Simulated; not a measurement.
# YSi (Cmcm): settings compared

One crystal, YSi, is run at these levels: RPBE, revPBE, BLYP, LDA; tasks: band structure, phonons.

Everything below comes from runs of the program. Logs are shortened: lines on timing, memory, paths and dates and some standing lists are left out, and cuts for length are marked.

## (1) Starting point

It takes space group Cmcm (No. 63, orthorhombic). Conventional cell: a = 4.287 Å, b = 10.568 Å, c = 3.834 Å, α = 90.00°, β = 90.00°, γ = 90.00°. Y (site symmetry m2m) has 7 Si at 2.96 to 3.13 Å as nearest neighbours. Si (site symmetry m2m) is surrounded by 2 Si at 2.49 Å.

The cell is a database's computed one.

## (2) Band structure, RPBE

Input file input.yaml:

```yaml
crystal:
  lattice:
    - [2.1432990152, -5.2837738283, 0.0]
    - [2.1432990152, 5.2837738283, 0.0]
    - [0.0, 0.0, 3.83365494]
  atoms:
    - { symbol: "Y", position: [0.85937218, 0.14062782, 0.25] }
    - { symbol: "Y", position: [0.14062782, 0.85937218, 0.75] }
    - { symbol: Si, position: [0.57552388, 0.42447612, 0.25] }
    - { symbol: Si, position: [0.42447612, 0.57552388, 0.75] }
hamiltonian:
  xc: rpbe
  pseudopotentials: { kind: paw }
kpoints:
  mp_grid: { grid: [7, 7, 7] }
  band_path:
    path:
      - [[0.0, 0.0, 0.0], [0.2911355301, 0.2911355301, 0.0], [0.0, 0.5, 0.0], [0.0, 0.5, 0.5], [0.2911355301, 0.2911355301, 0.5], [0.0, 0.0, 0.5], [0.0, 0.0, 0.0], [-0.5, 0.5, 0.0], [-0.2911355301, 0.7088644699, 0.0], [-0.2911355301, 0.7088644699, 0.5], [-0.5, 0.5, 0.5], [-0.5, 0.5, 0.0]]
      - [[0.0, 0.0, 0.5], [-0.5, 0.5, 0.5]]
    npoints: 14
scf:
  occupations: { method: fermi_dirac, width: 0.05 }
  n_extra_bands: 10
output:
  forces: true
  stress: true
  eigenvalues: true
  fatbands: false
  write_density: true
  write_potential: true
  elf: true
  volumetric_format: npy
```

Potentials or basis: built-in PAW.

On the command line:

```sh
> dft run input.yaml --threads 2 --pin off --max-ram 5632MiB --backend cpu --events-out ev --progress --plain --runs-dir out
```

Log:

```text
Warning: RAYON_NUM_THREADS=2 ignored (pool sized by the plan → 2); use --threads N
scf.n_extra_bands = 10 over 15 filled bands (N_el = 30.0): the run solves 25 bands
Engine: dft, x86_64-unknown-linux-gnu
Pseudopotentials: kind: paw
Pseudopotential: Y, paw, valence charge 11, recommended cutoff 420 eV (normal), Y.paw
Pseudopotential: Si, paw, valence charge 4, recommended cutoff 420 eV (normal), Si.paw
Functional definition: RPBE
  parameter kappa = 0.804
  parameter beta = 0.06672455060314922
  exchange = rpbe_x(kappa = kappa, mu = beta*pi^2/3)
  correlation = pbe_c(beta = beta)
Crystal: 4 atoms, lattice volume = 86.830 Å³
Basis set: ecut = 420 eV, 1711 PW (Γ), exchange–correlation on 80×80×54 points (8 copies of the dense FFT grid, shifted against one another)
Bands: 25, of which v1, the nominal top of the filled ones, is band 15 counted from 1 (14 counted from 0)
Symmetry: 8 space group operations
Space group: Cmcm (ITA 63), of the structure as read, at distance tolerance 4.4e-5 Å
k-points: 64 of 343
Non-local potential: Y, projectors of the file, l = 0: 3, l = 1: 2, l = 2: 2, l = 3: 1
Non-local potential: Si, projectors of the file, l = 0: 2, l = 1: 2, l = 2: 2
PAW form: soft (Blöchl's): semilocal exchange-correlation on the pseudo side does not see the compensation charge
PAW frozen core: Y, regenerated for the run's functional, and the local potential with it (the file was generated under x = pbe(κ = 0.804, μ = 0.2195149727645171), c = pbe(β = 0.06672455060314922))
PAW frozen core: Si, regenerated for the run's functional, and the local potential with it (the file was generated under x = pbe(κ = 0.804, μ = 0.2195149727645171), c = pbe(β = 0.06672455060314922))
PAW one-centre angular grid: Y, 590 points (default); XC on 64 Gauss nodes
PAW one-centre angular grid: Si, 110 points (default); XC on 64 Gauss nodes
Initial density: superposition of atomic densities (neutral atoms: chi_scale 0, normalization atom), corrected by the library's trained network
Initial wavefunctions: pseudopotential atomic-orbital guess
Functional: x = rpbe, c = pbe(β = 0.06672455060314922)
SCF iter   1: F=—  HF=-8992.044302 eV  |F-HF|=—  |Δ(HF+E_count)|=         —  Δρ=2.49e-3  dr2=5.26e-3  ethr=1.77e-3  ⟨swp⟩=5.3  Hψ=7596  notcnv=0  defer=19
preconditioner: auto → Kerker (q_TF=auto, 2.285 Å⁻¹)  [metal: Δε(μ)=0.026 eV  Ē_g=7.208 eV  σ=0.050 eV  W_gap=0.13  n_scr=20 (ndim 8)  ℏωp=14.9 eV  f_vac=0.000  D(μ)=2.97/eV (n_scr^D=26)]
SCF iter   2: F=—  HF=-8992.043763 eV  |F-HF|=—  |Δ(HF+E_count)|=   5.39e-4  Δρ=1.51e-3  dr2=1.73e-3  ethr=1.75e-5  ⟨swp⟩=2.0  Hψ=2511  notcnv=0  defer=148
SCF iter   3: F=—  HF=-8992.044132 eV  |F-HF|=—  |Δ(HF+E_count)|=   3.69e-4  Δρ=2.70e-4  dr2=1.25e-4  ethr=5.75e-6  ⟨swp⟩=2.8  Hψ=2276  notcnv=0  defer=148
SCF iter   4: F=—  HF=-8992.044125 eV  |F-HF|=—  |Δ(HF+E_count)|=   6.89e-6  Δρ=8.64e-5  dr2=1.02e-5  ethr=4.18e-7  ⟨swp⟩=2.7  Hψ=2204  notcnv=0  defer=148
SCF iter   5: F=—  HF=-8992.044120 eV  |F-HF|=—  |Δ(HF+E_count)|=   4.89e-6  Δρ=1.77e-5  dr2=4.73e-7  ethr=3.42e-8  ⟨swp⟩=2.4  Hψ=1832  notcnv=0  defer=148
SCF iter   6: F=-8992.044120 eV  HF=-8992.044120 eV  |F-HF|=1.29e-8  |Δ(HF+E_count)|=   4.43e-8  Δρ=3.77e-6  dr2=2.30e-8  ethr=3.33e-10  ⟨swp⟩=12.3  Hψ=10308  notcnv=0
SCF 1 converged in 6 iterations: F = -8992.044120 eV  dr2 = 2.30e-8
NSCF: frozen V_eff on 170 k-points
SCF converged after 6 iterations
Free energy (F): -8992.044120 eV
Harris-Foulkes:  -8992.044120 eV  (|F-HF|=1.29e-8)
Internal energy: -8992.020964 eV  (E = F + TS)
E sigma→0 (E₀):  -8992.032542 eV
Entropy (-TS):   -0.023156 eV (-5.789 meV/atom)
Fermi energy:    10.619766 eV
--- Per-component energies (eV) ---
  E_band       = -171.980071
  E_kinetic    = 694.465409
  E_local      = -1185.472950  (includes V_loc(G=0)·N_el)
  E_nonlocal   = 147.637374
  E_hartree    = 387.821026
  E_xc         = -460.805863
  E_vxc        = -495.330628  (∫ρ·V_xc dr)
  E_paw        = -6694.453594  (= ΣΔE_a)
  E_vpaw       = -108.922423  (= ΣTr[D̂ρ^β])
  E_aug_tail   = 0.000019  (compensation charges beyond the density's cutoff)
  E_ewald      = -1881.020594
  E_core_change = -0.191791  (= ΣΔE_core)
  E_smearing   = -0.023156  (= −TS)
  E_closure    = -0.000000  (closes the sum)
  Σ components = -8992.044120   (vs F -8992.044120, Δ=0.00e0)
--- Forces (eV/Å), atoms counted from 1 ---
  atom   1  Y      0.00000000    -0.00760184     0.00000000
  atom   2  Y      0.00000000     0.00760184     0.00000000
  atom   3  Si     0.00000000    -0.04588807     0.00000000
  atom   4  Si     0.00000000     0.04588807     0.00000000
  max |Σ_I F_I| component: 6.94e-18 eV/Å
--- Stress (GPa, compression-positive) ---
        1.768100       0.000000       0.000000
        0.000000       1.762964       0.000000
        0.000000       0.000000       2.175418
  P = ⅓ Tr σ = 1.9022 GPa (19.022 kbar)
--- Band table (eV; the first three rows and the last of 64) ---
  k-point 0: bands = ["-31.7059", "-31.6471", "-11.9560", "-11.7707", "-11.7076", "-11.6952", "-11.5559", "-11.5357", "0.1756", "4.5986", "7.7605", "8.1962", "8.9003", "9.3263", "10.7987", "11.3320", "12.3728", "13.1654", "13.1855", "13.5973", "13.7759", "13.9061", "14.1468", "15.7441", "15.8825"]
  k-point 1: bands = ["-31.7011", "-31.6481", "-11.9334", "-11.7627", "-11.7342", "-11.6946", "-11.5806", "-11.5726", "0.3909", "4.6579", "7.5659", "7.9367", "8.1798", "10.3700", "10.5238", "10.6198", "12.0553", "12.8820", "13.1745", "13.6818", "14.0080", "14.8164", "14.8456", "15.7421", "15.9404"]
  k-point 2: bands = ["-31.6888", "-31.6521", "-11.8715", "-11.7888", "-11.7427", "-11.6954", "-11.6842", "-11.6210", "1.0146", "4.3623", "6.6797", "8.1760", "8.3382", "9.4638", "9.7696", "10.5855", "12.3589", "12.7417", "13.3292", "14.1181", "14.4803", "15.4647", "15.6350", "16.1680", "16.1987"]
  k-point 63: bands = ["-31.6685", "-31.6655", "-11.9614", "-11.9421", "-11.7313", "-11.6924", "-11.5970", "-11.5774", "2.2386", "3.4378", "6.2366", "7.3391", "8.7283", "9.0992", "10.1959", "10.7646", "11.8698", "12.5058", "12.6626", "13.0095", "14.5666", "14.9224", "15.9240", "16.5976", "17.6128"]
```

bands.tsv:

```text
# k_distance	band_0	band_1	band_2	band_3	band_4	band_5	band_6	band_7	band_8	band_9	band_10	band_11	band_12	band_13	band_14	band_15	band_16	band_17	band_18	band_19	band_20	band_21	band_22	band_23	band_24
# fermi_ev = 10.619766
[... 189 lines left out ...]
7.997763	-42.286265	-42.286265	-22.583839	-22.583839	-22.330588	-22.330588	-22.202204	-22.202204	-7.796333	-7.796333	-3.887283	-3.887283	-1.722732	-1.722732	-0.092020	-0.092020	1.546291	1.546291	2.005747	2.005747	4.730600	4.730600	5.203764	5.203764	7.726984
8.040232	-42.286264	-42.286264	-22.584997	-22.584997	-22.330596	-22.330596	-22.201029	-22.201029	-7.792856	-7.792856	-3.897452	-3.897452	-1.715846	-1.715846	-0.073343	-0.073343	1.527984	1.527984	1.978955	1.978955	4.748769	4.748769	5.200541	5.200541	7.760243
```

rho_z.tsv:

```text
# z_ang	rho[e/angstrom^3]
# format = dft-planar-average/11
# lattice	2.143299015	-5.283773828	0.000000000
# lattice	2.143299015	5.283773828	0.000000000
# lattice	0.000000000	0.000000000	3.833654940
# sites	4
# site	39	2.143299015	-3.797682639	0.958413735
# site	39	2.143299015	3.797682639	2.875241205
# site	14	2.143299015	-0.798102201	0.958413735
# site	14	2.143299015	0.798102201	2.875241205
0.000000	2.209277e-1
0.141987	2.351290e-1
0.283974	2.749262e-1
0.425962	3.310186e-1
0.567949	3.876160e-1
0.709936	4.291958e-1
[... 19 lines left out ...]
3.549681	2.749262e-1
3.691668	2.351290e-1
```

It took 4.8 s on 2 threads of Intel Xeon Platinum 8488C (Sapphire Rapids), shared host; peak memory 0.56 GiB.

What came out:

```yaml
Free_energy: -8992.0441 eV
Pressure: 1.9 GPa
Largest_force: 0.046 eV/Å
Band_gap_on_the_k_mesh: none (metal or under the smearing width)
```

Forces on the atoms (eV/Å):
```
Y    0.000 -0.008  0.000
Y    0.000  0.008  0.000
Si   0.000 -0.046  0.000
Si   0.000  0.046  0.000
```

Levels at the corners of the path, in eV from the Fermi level:
| point | band 11 | band 12 | band 13 | band 14 | band 15 | band 16 | band 17 | band 18 | band 19 | band 20 |
| --- | --- | --- | --- | --- | --- | --- | --- | --- | --- | --- |
| Γ | -2.86 | -2.42 | -1.72 | -1.29 | 0.18 | 0.71 | 1.75 | 2.55 | 2.57 | 2.98 |
| X | -4.47 | -2.39 | -2.17 | -1.88 | 0.61 | 0.62 | 1.19 | 1.56 | 2.08 | 2.46 |
| S | -4.22 | -2.87 | -2.37 | -1.76 | 0.39 | 0.79 | 1.25 | 2.24 | 2.43 | 2.90 |
| R | -3.19 | -3.19 | -2.30 | -2.30 | -0.43 | -0.43 | 3.06 | 3.06 | 3.52 | 3.52 |
| A | -3.45 | -3.45 | -2.14 | -2.14 | -0.25 | -0.25 | 2.27 | 2.27 | 3.73 | 3.73 |
| Z | -3.02 | -3.02 | -2.15 | -2.15 | -1.02 | -1.02 | 2.93 | 2.93 | 3.50 | 3.50 |
| Γ | -2.86 | -2.42 | -1.72 | -1.29 | 0.18 | 0.71 | 1.75 | 2.55 | 2.57 | 2.98 |
| Y | -2.19 | -2.04 | -1.92 | -1.11 | -0.71 | 1.38 | 1.74 | 1.92 | 2.22 | 2.34 |
| X1 | -4.47 | -2.39 | -2.17 | -1.88 | 0.61 | 0.62 | 1.19 | 1.56 | 2.08 | 2.46 |
| A1 | -3.45 | -3.45 | -2.14 | -2.14 | -0.25 | -0.25 | 2.27 | 2.27 | 3.73 | 3.73 |
| T | -3.90 | -3.90 | -1.72 | -1.72 | -0.07 | -0.07 | 1.53 | 1.53 | 1.98 | 1.98 |
| Y | -2.19 | -2.04 | -1.92 | -1.11 | -0.71 | 1.38 | 1.74 | 1.92 | 2.22 | 2.34 |
| Z | -3.02 | -3.02 | -2.15 | -2.15 | -1.02 | -1.02 | 2.93 | 2.93 | 3.50 | 3.50 |
| T | -3.90 | -3.90 | -1.72 | -1.72 | -0.07 | -0.07 | 1.53 | 1.53 | 1.98 | 1.98 |

Caveat: the PAW data sets come from PBE, with cores solved anew for the run's functional, which leaves a small shift of forces and pressure.

## (3) Band structure, revPBE

Edit input.yaml of step 2 so:

```diff
@@ -11,3 +11,3 @@
 hamiltonian:
-  xc: rpbe
+  xc: revpbe
   pseudopotentials: { kind: paw }
@@ -27,6 +27,2 @@
   eigenvalues: true
-  fatbands: false
-  write_density: true
-  write_potential: true
-  elf: true
-  volumetric_format: npy
+  fatbands: true
```

Potentials or basis: built-in PAW.

On the command line:

```sh
> dft run input.yaml --threads 2 --pin off --max-ram 5632MiB --backend cpu --events-out ev --progress --plain --runs-dir out
```

Log:

```text
Warning: RAYON_NUM_THREADS=2 ignored (pool sized by the plan → 2); use --threads N
scf.n_extra_bands = 10 over 15 filled bands (N_el = 30.0): the run solves 25 bands
[... 4 set-up lines as earlier in the session ...]
Functional definition: revPBE
  parameter kappa = 1.245
[... 1 set-up line as earlier in the session ...]
  exchange = pbe_x(kappa = kappa, mu = beta*pi^2/3)
[... 1 set-up line as earlier in the session ...]
Crystal: 4 atoms, lattice volume = 86.830 Å³
Basis set: ecut = 420 eV, 1711 PW (Γ), exchange–correlation on 80×80×54 points (8 copies of the dense FFT grid, shifted against one another)
Bands: 25, of which v1, the nominal top of the filled ones, is band 15 counted from 1 (14 counted from 0)
[... 2 set-up lines as earlier in the session ...]
k-points: 64 of 343
[... 9 set-up lines as earlier in the session ...]
Functional: x = revpbe(κ = 1.245, μ = 0.2195149727645171), c = pbe(β = 0.06672455060314922)
SCF iter   1: F=—  HF=-8986.433953 eV  |F-HF|=—  |Δ(HF+E_count)|=         —  Δρ=2.21e-3  dr2=4.78e-3  ethr=1.77e-3  ⟨swp⟩=5.3  Hψ=7597  notcnv=0  defer=19
preconditioner: auto → Kerker (q_TF=auto, 2.285 Å⁻¹)  [metal: Δε(μ)=0.026 eV  Ē_g=7.203 eV  σ=0.050 eV  W_gap=0.13  n_scr=20 (ndim 8)  ℏωp=14.9 eV  f_vac=0.000  D(μ)=2.98/eV (n_scr^D=26)]
SCF iter   2: F=—  HF=-8986.433268 eV  |F-HF|=—  |Δ(HF+E_count)|=   6.85e-4  Δρ=1.34e-3  dr2=1.56e-3  ethr=1.59e-5  ⟨swp⟩=2.0  Hψ=2517  notcnv=0  defer=148
SCF iter   3: F=—  HF=-8986.433538 eV  |F-HF|=—  |Δ(HF+E_count)|=   2.70e-4  Δρ=2.56e-4  dr2=1.21e-4  ethr=5.20e-6  ⟨swp⟩=2.7  Hψ=2233  notcnv=0  defer=148
SCF iter   4: F=—  HF=-8986.433528 eV  |F-HF|=—  |Δ(HF+E_count)|=   1.05e-5  Δρ=8.83e-5  dr2=1.10e-5  ethr=4.03e-7  ⟨swp⟩=2.6  Hψ=2120  notcnv=0  defer=148
SCF iter   5: F=—  HF=-8986.433527 eV  |F-HF|=—  |Δ(HF+E_count)|=   1.21e-6  Δρ=1.81e-5  dr2=4.84e-7  ethr=3.66e-8  ⟨swp⟩=2.4  Hψ=1867  notcnv=0  defer=148
SCF iter   6: F=-8986.433527 eV  HF=-8986.433527 eV  |F-HF|=1.00e-8  |Δ(HF+E_count)|=   4.89e-8  Δρ=3.40e-6  dr2=1.80e-8  ethr=3.33e-10  ⟨swp⟩=8.6  Hψ=7409  notcnv=0
SCF 1 converged in 6 iterations: F = -8986.433527 eV  dr2 = 1.80e-8
NSCF: frozen V_eff on 170 k-points
SCF converged after 6 iterations
Free energy (F): -8986.433527 eV
Harris-Foulkes:  -8986.433527 eV  (|F-HF|=1.00e-8)
Internal energy: -8986.410271 eV  (E = F + TS)
E sigma→0 (E₀):  -8986.421899 eV
Entropy (-TS):   -0.023255 eV (-5.814 meV/atom)
Fermi energy:    10.592976 eV
--- Per-component energies (eV) ---
  E_band       = -172.540361
  E_kinetic    = 694.448628
  E_local      = -1186.238916  (includes V_loc(G=0)·N_el)
  E_nonlocal   = 148.386841
  E_hartree    = 387.860395
  E_xc         = -460.518960
  E_vxc        = -495.354954  (∫ρ·V_xc dr)
  E_paw        = -6689.186317  (= ΣΔE_a)
  E_vpaw       = -109.503802  (= ΣTr[D̂ρ^β])
  E_aug_tail   = 0.000019  (compensation charges beyond the density's cutoff)
  E_ewald      = -1881.020594
  E_core_change = -0.141368  (= ΣΔE_core)
  E_smearing   = -0.023255  (= −TS)
  E_closure    = -0.000000  (closes the sum)
  Σ components = -8986.433527   (vs F -8986.433527, Δ=0.00e0)
--- Forces (eV/Å), atoms counted from 1 ---
  atom   1  Y      0.00000000    -0.01335161     0.00000000
  atom   2  Y      0.00000000     0.01335161     0.00000000
  atom   3  Si     0.00000000    -0.04698290     0.00000000
  atom   4  Si     0.00000000     0.04698290     0.00000000
  max |Σ_I F_I| component: 6.94e-18 eV/Å
--- Stress (GPa, compression-positive) ---
        1.249272       0.000000       0.000000
        0.000000       1.259630       0.000000
        0.000000       0.000000       1.677453
  P = ⅓ Tr σ = 1.3955 GPa (13.955 kbar)
--- Band table (eV; the first three rows and the last of 64) ---
  k-point 0: bands = ["-31.7199", "-31.6609", "-11.9713", "-11.7861", "-11.7224", "-11.7103", "-11.5701", "-11.5500", "0.1525", "4.5737", "7.7376", "8.1755", "8.8790", "9.3004", "10.7722", "11.3066", "12.3421", "13.1390", "13.1561", "13.5722", "13.7456", "13.8725", "14.1186", "15.7132", "15.8453"]
  k-point 1: bands = ["-31.7152", "-31.6620", "-11.9486", "-11.7781", "-11.7490", "-11.7098", "-11.5950", "-11.5868", "0.3678", "4.6330", "7.5441", "7.9142", "8.1587", "10.3433", "10.4988", "10.5938", "12.0262", "12.8540", "13.1461", "13.6518", "13.9771", "14.7840", "14.8211", "15.7108", "15.9093"]
  k-point 2: bands = ["-31.7028", "-31.6660", "-11.8866", "-11.8038", "-11.7580", "-11.7106", "-11.6989", "-11.6354", "0.9915", "4.3377", "6.6579", "8.1538", "8.3170", "9.4392", "9.7438", "10.5582", "12.3315", "12.7105", "13.3026", "14.0874", "14.4502", "15.4289", "15.6054", "16.1464", "16.1724"]
  k-point 63: bands = ["-31.6825", "-31.6794", "-11.9767", "-11.9574", "-11.7466", "-11.7076", "-11.6113", "-11.5918", "2.2156", "3.4144", "6.2134", "7.3160", "8.7061", "9.0759", "10.1697", "10.7372", "11.8410", "12.4786", "12.6342", "12.9830", "14.5370", "14.8923", "15.8941", "16.5677", "17.5862"]
```

It took 6 s on 2 threads of Intel Xeon Platinum 8488C (Sapphire Rapids), shared host; peak memory 0.51 GiB.

Results:

```
Free energy            : -8986.4335 eV
Pressure               : 1.4 GPa
Largest force          : 0.047 eV/Å
Band gap on the k mesh : none (metal or under the smearing width)
```

Forces in eV/Å, atoms in the order of the input:
```
Y    0.000 -0.013  0.000
Y    0.000  0.013  0.000
Si   0.000 -0.047  0.000
Si   0.000  0.047  0.000
```

Stress tensor (GPa, compression positive):
```
1.25 0.00 0.00
0.00 1.26 0.00
0.00 0.00 1.68
```

Levels at the corners of the path, in eV from the Fermi level:
| point | band 12 | band 13 | band 14 | band 15 | band 16 | band 17 | band 18 | band 19 |
| --- | --- | --- | --- | --- | --- | --- | --- | --- |
| Γ | -2.42 | -1.71 | -1.29 | 0.18 | 0.71 | 1.75 | 2.55 | 2.56 |
| X | -2.38 | -2.17 | -1.88 | 0.61 | 0.62 | 1.19 | 1.56 | 2.08 |
| S | -2.87 | -2.37 | -1.75 | 0.39 | 0.79 | 1.25 | 2.24 | 2.43 |
| R | -3.18 | -2.30 | -2.30 | -0.43 | -0.43 | 3.06 | 3.06 | 3.52 |
| A | -3.45 | -2.13 | -2.13 | -0.25 | -0.25 | 2.27 | 2.27 | 3.73 |
| Z | -3.02 | -2.15 | -2.15 | -1.01 | -1.01 | 2.92 | 2.92 | 3.50 |
| Γ | -2.42 | -1.71 | -1.29 | 0.18 | 0.71 | 1.75 | 2.55 | 2.56 |
| Y | -2.03 | -1.92 | -1.11 | -0.71 | 1.37 | 1.74 | 1.93 | 2.21 |
| X1 | -2.38 | -2.17 | -1.88 | 0.61 | 0.62 | 1.19 | 1.56 | 2.08 |
| A1 | -3.45 | -2.13 | -2.13 | -0.25 | -0.25 | 2.27 | 2.27 | 3.73 |
| T | -3.89 | -1.71 | -1.71 | -0.07 | -0.07 | 1.53 | 1.53 | 1.98 |
| Y | -2.03 | -1.92 | -1.11 | -0.71 | 1.37 | 1.74 | 1.93 | 2.21 |
| Z | -3.02 | -2.15 | -2.15 | -1.01 | -1.01 | 2.92 | 2.92 | 3.50 |
| T | -3.89 | -1.71 | -1.71 | -0.07 | -0.07 | 1.53 | 1.53 | 1.98 |

Caveat: the PAW data sets come from PBE, with cores solved anew for the run's functional, which leaves a small shift of forces and pressure.

(Part 1 of 2 ends here.)
